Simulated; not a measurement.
Sn (Immm), two-dimensional strain map

All numbers below come from DFT r2SCAN, scalar-relativistic, plane waves, PAW. The runs took a 500 eV cutoff, a Γ-centred 20×20×20 mesh and Gaussian smearing (0.15 eV). No spin polarisation. Energies are free energies at this smearing, counted from the undisturbed cell; pressure is positive in compression.

The undisturbed cell (as given, not relaxed at this level; it stands at -2.2 GPa; this form isn't the usual structure):

```yaml
crystal:
  lattice:
    - [-1.72654, 1.77555, 2.33834]
    - [1.72654, -1.77555, 2.33834]
    - [1.72654, 1.77555, -2.33834]
  atoms:
    - { symbol: Sn, position: [0.00000, 0.00000, 0.00000] }
```

The cell is strained by p along both x and y and by q along z, fractional coordinates fixed. Points are written (p, q).

p was sampled at -0.050, 0.000, 0.050 and q at -0.050, 0.000, 0.050.

**Question.** Where on the computed points is the energy highest, and how high?

**Answer.** At (0.050, 0.050): 129.3 meV/atom.

**Question.** Away from (0, 0), which computed point is lowest?

**Answer.** (0.000, -0.050): -12.7 meV/atom.

The map, in meV/atom:

```csv
p \ q,-0.050,0.000,0.050
-0.050,45.0,5.6,-9.3
0.000,-12.7,0.0,28.6
0.050,26.7,71.8,129.3
```

Time and hardware: 9 of the runs behind this (r2SCAN single point) needed 68 s to 2 min of wall time each (median 83 s), on one thread of Intel Xeon at 2.5 GHz (Skylake/Cascade Lake). Launch command: `dft run input.yaml --threads 1 --pin off --max-ram 2560MiB --backend cpu --events-out ev --progress --plain --runs-dir out`. The hosts were shared with other jobs. The program was a development build.
